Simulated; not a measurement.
Elastic constants of FePt3: input and output

The calculation used DFT PBE, scalar-relativistic, plane waves, PAW.

Launched with:
```bash
dft run input.yaml --threads 2 --pin off --max-ram 7168MiB --backend cpu --events-out ev --progress --plain --runs-dir out
```

Input (bare energies are in eV):
```yaml
crystal:
  lattice:
    - [3.9117085306, 0.0, 0.0]
    - [0.0, 3.9117085306, 0.0]
    - [0.0, 0.0, 3.9117085306]
  atoms:
    - { symbol: Fe, position: [0.0, 0.0, 0.0], spin: 3.63 }
    - { symbol: Pt, position: [0.0, 0.5, 0.5], spin: 0.4 }
    - { symbol: Pt, position: [0.5, 0.0, 0.5], spin: 0.4 }
    - { symbol: Pt, position: [0.5, 0.5, 0.0], spin: 0.4 }
basis:
  ecutwfc: 420
kpoints:
  mp_grid: { grid: [12, 12, 12] }
hamiltonian:
  xc: pbe
scf:
  occupations: { method: gaussian, width: 0.2 }
output:
  forces: true
  stress: true
  eigenvalues: true
  populations: true
magnetization:
  spin_polarized: true
elastic:
  mode: relaxed_ion
  amplitude: 0.005
  stencil: two_point
```

From the output:
```
--- Elastic constants: 2 strain directions × 2 members + reference (group order 48) ---
  dense FFT box of the reference and of every strained cell: 27×27×27
  strains applied: 11, 23; error gains: componentwise 1.00 (the most a stress slope's error grows in a printed constant), spectral 1.73 (1 for all six strains in a standard setting)
  C = ∂σ_k/∂η_j (tension-positive GPa; Voigt order 11 22 33 23 13 12):
       306.769    183.494    183.494     -0.000     -0.000     -0.000
       183.494    306.769    183.494     -0.000     -0.000     -0.000
       183.494    183.494    306.769     -0.000     -0.000     -0.000
         0.000     -0.000     -0.000    104.566      0.000      0.000
        -0.000     -0.000      0.000      0.000    104.566     -0.000
         0.000     -0.000     -0.000      0.000      0.000    104.566
  reference stress σ⁰ (GPa):     -0.000     -0.000     -0.000     -0.000     -0.000      0.000
  C* (energy form; C + prestress term) asymmetry max|C*_kj − C*_jk| = 5.684e-14 GPa — a small one proves nothing (zero by symmetry where the batch's group is 432, −43m or m−3m); a large one is finite-difference/SCF noise where every solve ...
  moduli (Voigt/Reuss/Hill, GPa): K = 224.59/224.59/224.59   G = 87.39/81.78/84.59   E = 225.46   ν = 0.333
  mechanically stable: yes (min eigenvalue of sym C = 104.57 GPa)
  strain η (Voigt 11):  stress-route row diagonal C_11 = 306.77 GPa, energy-path curvature d²(F+E_count+ΔE)/dδ²/Ω₀ = 306.74 GPa
         δ    σ_11 (GPa) F (eV) n_scf n_hpsi n_pw
    -5.000e-3      -1.5573      -42050.3515742      15  403400   1189   relax 0 steps, max|allowed force component| 7.73e-29 eV/Å
     5.000e-3       1.5104      -42050.3516029      23  566272   1205   relax 0 steps, max|allowed force component| 3.63e-29 eV/Å
  strain η (Voigt 23):  stress-route row diagonal C_44 = 104.57 GPa, energy-path curvature d²(F+E_count+ΔE)/dδ²/Ω₀ = 104.60 GPa
         δ    σ_23 (GPa) F (eV) n_scf n_hpsi n_pw
    -5.000e-3      -0.5228      -42050.3525312      20  751741   1193   relax 0 steps, max|allowed force component| 5.17e-29 eV/Å
     5.000e-3       0.5228      -42050.3525312      12  541110   1193   relax 0 steps, max|allowed force component| 6.31e-30 eV/Å
--- Löwdin populations: 4 sites ---
  site symbol q [e]    m [muB]
     0     Fe     15.4052     3.2582
     1     Pt     17.9695     0.3883
     2     Pt     17.9695     0.3883
     3     Pt     17.9695     0.3883
  spilling = 0.009803 (of n_electrons = 70.000000)
```

It took 7.4 min on 2 threads of Arm Neoverse N1 (shared host), peak memory 1.3 GiB.

In a metal, frequencies and elastic constants depend on the k mesh and the smearing, soft modes and shear constants most. Spin–orbit coupling is left out, which matters for heavy elements.